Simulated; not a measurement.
# MgS (Niningerite) (Fm-3m): a series of runs, part 2 of 2

Earlier steps stand in the parts before.

### 5 Wannier functions, exchange-only PBE (volume scaled by 0.8)

Contents of input.yaml:

```yaml
crystal:
  lattice:
    - [0.0, 2.4151579178, 2.4151579178]
    - [2.4151579178, 0.0, 2.4151579178]
    - [2.4151579178, 2.4151579178, 0.0]
  atoms:
    - { symbol: S, position: [0.5, 0.5, 0.5] }
    - { symbol: Mg, position: [0.0, 0.0, 0.0] }
hamiltonian:
  xc: { exchange: pbe, correlation: none }
  pseudopotentials: { kind: paw }
kpoints:
  mp_grid: { grid: [9, 9, 9] }
scf:
  occupations: { method: fermi_dirac, width: 0.1 }
  n_extra_bands: 14
output:
  eigenvalues: true
  wannier:
    kmesh: [6, 6, 6]
    projections: [{ site: 0, l: p }]
    minimise: true
    write_xyz: true
    disentanglement: { window: [1.3, 22.8], frozen_window: [2.8, 11.1] }
  write_density: true
  write_potential: true
  elf: true
  volumetric_format: npy
```

Contents of wannier.win:

```
! dft wannier90 interface
! projections by site (counted from 0) and shell: 0 3P
! states of the run's bands (counted from 1): 1-14
num_bands = 14
num_wann  = 3
num_iter  = 2000
dis_win_min = 1.3
dis_win_max = 22.8
dis_froz_min = 2.8
dis_froz_max = 11.1
dis_num_iter = 10000
guiding_centres = true
write_xyz = true

begin unit_cell_cart
Ang
                      0.0             2.4151579178             2.4151579178
             2.4151579178                      0.0             2.4151579178
             2.4151579178             2.4151579178                      0.0
end unit_cell_cart

begin atoms_frac
S                        0.5                      0.5                      0.5
Mg                       0.0                      0.0                      0.0
end atoms_frac

mp_grid = 6 6 6

begin kpoints
                      0.0                      0.0                      0.0
                      0.0                      0.0      0.16666666666666666
                      0.0                      0.0       0.3333333333333333
                      0.0                      0.0                      0.5
                      0.0                      0.0       0.6666666666666666
                      0.0                      0.0       0.8333333333333334
[... 208 lines left out ...]
       0.8333333333333334       0.8333333333333334       0.6666666666666666
       0.8333333333333334       0.8333333333333334       0.8333333333333334
end kpoints

fermi_energy = 12.536745875691608

begin projections
f=0.5,0.5,0.5: p
end projections
```

Contents of wannier_centres.xyz:

```xyz
5
Wannier centres, written by dft wannier90 interface
X          2.41515792       2.41515792       2.41515792
X          2.41515792       2.41515792       2.41515792
X          2.41515792       2.41515792       2.41515792
S          2.41515792       2.41515792       2.41515792
Mg         0.00000000       0.00000000       0.00000000
```

Potentials or basis: built-in PAW.

Launch:

```
$ dft run input.yaml --threads 1 --pin off --max-ram 2560MiB --backend cpu --events-out ev --progress --plain --runs-dir out
```

The program printed:

```text
Warning: RAYON_NUM_THREADS=1 ignored (pool sized by the plan → 1); use --threads N
scf.n_extra_bands = 14 over 8 filled bands (N_el = 16.0): the run solves 22 bands
Engine: dft, aarch64-unknown-linux-gnu
Pseudopotentials: kind: paw
Pseudopotential: S, paw, valence charge 6, recommended cutoff 420 eV (normal), S.paw
Pseudopotential: Mg, paw, valence charge 10, recommended cutoff 420 eV (normal), Mg.paw
Functional definition: unnamed
  exchange = pbe_x
  correlation = 0
Crystal: 2 atoms, lattice volume = 28.175 Å³
Basis set: ecut = 420 eV, 537 PW (Γ)
Bands: 22, of which v1, the nominal top of the filled ones, is band 8 counted from 1 (7 counted from 0)
Symmetry: 48 space group operations
Space group: Fm-3m (ITA 225), of the structure as read, at distance tolerance 3.0e-5 Å
k-points: 35 of 729
Non-local potential: S, projectors of the file, l = 0: 2, l = 1: 2, l = 2: 2
Non-local potential: Mg, projectors of the file, l = 0: 3, l = 1: 2, l = 2: 1
PAW form: soft (Blöchl's): semilocal exchange-correlation on the pseudo side does not see the compensation charge
PAW frozen core: S, regenerated for the run's functional, and the local potential with it (the file was generated under x = pbe(κ = 0.804, μ = 0.2195149727645171), c = pbe(β = 0.06672455060314922))
[... 15 lines left out ...]
NSCF: frozen V_eff on 19 k-points
the Wannier pass solved 19 of the 216 points of its mesh, and has the states at the others by symmetry: states obtained by the crystal's operations at points that were solved too leave a residual of 3.34e-13 eV (read by the count's bands and the next), within 4.17e-6 eV
SCF converged after 6 iterations
Free energy (F): -2798.233095 eV
Harris-Foulkes:  -2798.233095 eV  (|F-HF|=5.96e-11)
Internal energy: -2798.233095 eV  (E = F + TS)
E sigma→0 (E₀):  -2798.233095 eV
Fermi energy:    12.557515 eV
--- Per-component energies (eV) ---
  E_band       = -265.469714
  E_kinetic    = 193.552172
  E_local      = -1546.710479  (includes V_loc(G=0)·N_el)
  E_nonlocal   = 117.992263
  E_hartree    = 555.151285
  E_xc         = -119.069494
  E_vxc        = -117.862947  (∫ρ·V_xc dr)
  E_paw        = -874.842265  (= ΣΔE_a)
  E_vpaw       = -22.743346  (= ΣTr[D̂ρ^β])
  E_aug_tail   = -0.000003  (compensation charges beyond the density's cutoff)
  E_ewald      = -1124.334853
  E_core_change = 0.028280  (= ΣΔE_core)
  E_smearing   = -0.000000  (= −TS)
  E_closure    = 0.000000  (closes the sum)
  Σ components = -2798.233095   (vs F -2798.233095, Δ=0.00e0)
--- Band table (eV; the first three rows and the last of 35) ---
  k-point 0: bands = ["-63.6757", "-30.5525", "-30.5525", "-30.5525", "-3.2742", "10.7819", "10.7819", "10.7819", "16.8536", "18.6116", "18.6116", "18.6116", "21.2179", "21.2179", "24.4116", "26.2761", "26.2761", "26.2761", "36.0011", "39.4917", "39.4917", "39.4917"]
  k-point 1: bands = ["-63.6756", "-30.5547", "-30.5528", "-30.5528", "-3.1089", "9.8213", "10.6550", "10.6550", "17.2938", "18.6723", "18.9045", "18.9045", "20.8518", "20.8518", "25.3275", "26.1936", "27.2459", "27.2459", "36.6062", "38.3968", "38.3968", "38.5781"]
  k-point 2: bands = ["-63.6752", "-30.5604", "-30.5534", "-30.5534", "-2.6420", "7.9378", "10.3671", "10.3671", "16.8405", "18.9699", "18.9699", "20.3639", "21.1277", "21.1277", "24.8086", "28.7948", "29.4548", "29.4548", "35.5178", "35.5178", "35.7825", "38.9359"]
  k-point 34: bands = ["-63.6742", "-30.5654", "-30.5631", "-30.5590", "-0.7748", "6.2739", "6.9242", "8.0714", "16.8404", "18.4678", "19.2776", "20.8202", "26.0668", "26.8844", "28.8148", "29.3385", "32.2413", "32.2422", "33.0446", "35.1042", "37.4866", "38.7847"]
Wannier search: line search 1 of at most 10000: gauge-dependent spread (as the search counts it) 0.0880119 Å², largest recent change 1.4e-4 Å² and fall left 3.3e-9 Å² against conv_tol 1.0e-10 Å², 0 stops escaped
```

rho_z.tsv:

```text
# z_ang	rho[e/angstrom^3]
# format = dft-planar-average/11
# lattice	0.000000000	2.415157918	2.415157918
# lattice	2.415157918	0.000000000	2.415157918
# lattice	2.415157918	2.415157918	0.000000000
# sites	2
# site	16	2.415157918	2.415157918	2.415157918
# site	12	0.000000000	0.000000000	0.000000000
0.000000	1.371491e0
0.142315	1.251340e0
0.284629	9.569384e-1
0.426944	6.362025e-1
0.569258	4.138474e-1
0.711573	3.234856e-1
[... 16 lines left out ...]
3.130920	9.569384e-1
3.273235	1.251340e0
```

v_z.tsv:

```text
# z_ang	v_es[eV]	v_tot[eV]
# format = dft-planar-average/11
# xc	{"exchange":"pbe","correlation":"none","exx":null}
# density_cutoff_ev	1680
# datasets	S=:simpson_from_first_knot:soft:shift=-209820	Mg=:simpson_from_first_knot:soft:shift=133887
# lattice	0.000000000	2.415157918	2.415157918
# lattice	2.415157918	0.000000000	2.415157918
# lattice	2.415157918	2.415157918	0.000000000
# sites	2
# site	16	2.415157918	2.415157918	2.415157918
# site	12	0.000000000	0.000000000	0.000000000
0.000000	4.280587e-1	-7.362696e0
0.142315	8.055956e-1	-6.995505e0
0.284629	1.844639e0	-5.992481e0
0.426944	3.270544e0	-4.645013e0
0.569258	4.674696e0	-3.378025e0
0.711573	5.558834e0	-2.712855e0
[... 16 lines left out ...]
3.130920	1.844639e0	-5.992481e0
3.273235	8.055956e-1	-6.995505e0
```

It took 2.6 s on 1 thread of Arm Neoverse V1, shared host; peak memory 0.3 GiB.

Results:

```yaml
Free_energy: -2798.2331 eV
Band_gap_on_the_k_mesh: 3.53 eV, indirect (least direct gap 5.67 eV)
Total_Wannier_spread: 5.33 Å² over 3 functions
```

Wannier centres (Å) and spreads (Å²):
```csv
function,x,y,z,spread
1,2.415,2.415,2.415,1.776
2,2.415,2.415,2.415,1.776
3,2.415,2.415,2.415,1.776
```

Caveat: odd divisions of the mesh miss points on the zone boundary, where band edges often lie, so the gap on the mesh can be too wide; the PAW data sets come from PBE, with cores solved anew for the run's functional, which leaves a small shift of forces and pressure. A k mesh can miss the band edges.

### 6 The runs side by side

| task | level | potentials or basis | cell | k mesh | cutoff (eV) | smearing | gap on the mesh (eV) | pressure (GPa) |
| --- | --- | --- | --- | --- | --- | --- | --- | --- |
| projected density of states | r2SCANh+D3(BJ) | PseudoDojo stringent (PBEsol files) | volume scaled by 0.8 | 6 × 6 × 6 | 1143 | fermi-dirac 0.01 eV | 4.55 | 24.9 |
| ladder of functionals | PBEsol | PseudoDojo standard (PBEsol files) | as given | 9 × 9 × 9 | 1143 | fermi-dirac 0.01 eV | 2.83 | -0.9 |
| Wannier functions | exchange-only PBE | built-in PAW | volume scaled by 0.8 | 9 × 9 × 9 | 420 | fermi-dirac 0.1 eV | 3.53 | - |

Alike in all rows: no spin polarisation.

Caveats: odd divisions of the mesh miss points on the zone boundary, where band edges often lie, so the gap on the mesh can be too wide (some runs); the meta-GGA runs on potentials made for a GGA (some runs); the potentials were made for another functional, which shifts forces and pressure (some runs); the dispersion damping was fitted for another functional or another form of the correction (some runs); the thresholds are loose for stress (some runs); the PAW data sets come from PBE, with cores solved anew for the run's functional, which leaves a small shift of forces and pressure (some runs).

Total energies depend on the potentials used, so only differences within one code and one set of settings carry meaning.
